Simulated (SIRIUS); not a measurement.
# NiO under changes of volume

One of the cells (9.257 Å³/atom); the others are scaled copies at fixed shape and fractional positions:

```xyz
2
Lattice="0.0000 2.0997 2.0997 2.0997 0.0000 2.0997 2.0997 2.0997 0.0000" Properties=species:S:1:pos:R:3 pbc="T T T"
Ni    0.0000    0.0000    0.0000
O     2.0997    2.0997    2.0997
```

| Quantity | Value |
| --- | --- |
| Program | SIRIUS 7.12.0 |
| Functional | PBEsol |
| Potentials or basis | all-electron FP-LAPW |
| Cutoff | 306 eV |
| Basis | apw+lo standard |
| k mesh | 11 × 11 × 11 |
| Occupations | fermi-dirac, width 0.05 eV |
| Spin | collinear spin, ferromagnetic start |
| Starting moments | [1.0, 0.0] μB |

```csv
volume (Å³/atom),energy over the lowest point (meV/atom),moment (μB per cell)
8.531,?,?
8.713,0.00,1.23
8.894,2.42,1.29
9.257,20.34,1.42
9.439,34.31,1.51
9.620,50.93,1.59
```

Problem. What does the run at 8.531 Å³/atom give?

Solution. Energy over the lowest point 2.58 meV/atom; moment 1.14 μB per cell.

Worked out: A Birch-Murnaghan fit of order 3 (a polynomial in V^(-2/3)) to the other rows has its minimum at 8.72 Å³/atom with B0 = V·E''(V) = 230 GPa and B' = 7.3. It gives 3.01 meV/atom at 8.531 Å³/atom, against the run's 2.58. A parabola through the other rows of the moment, of slope 0.254 μB per Å³/atom there, extrapolates to 1.18 μB, against the run's 1.14.

Energies are extrapolated to zero smearing.

Caveats: a cell with one magnetic atom can't hold antiferromagnetic order, which such compounds often take.

Cost: 6 timed runs behind this (PBEsol equation of state; inputs of 2 atoms) took 63 to 98 s of wall time each (median 68 s), on one thread of AMD EPYC 9R45 (Zen 5). The hosts were shared, so the times are rough.
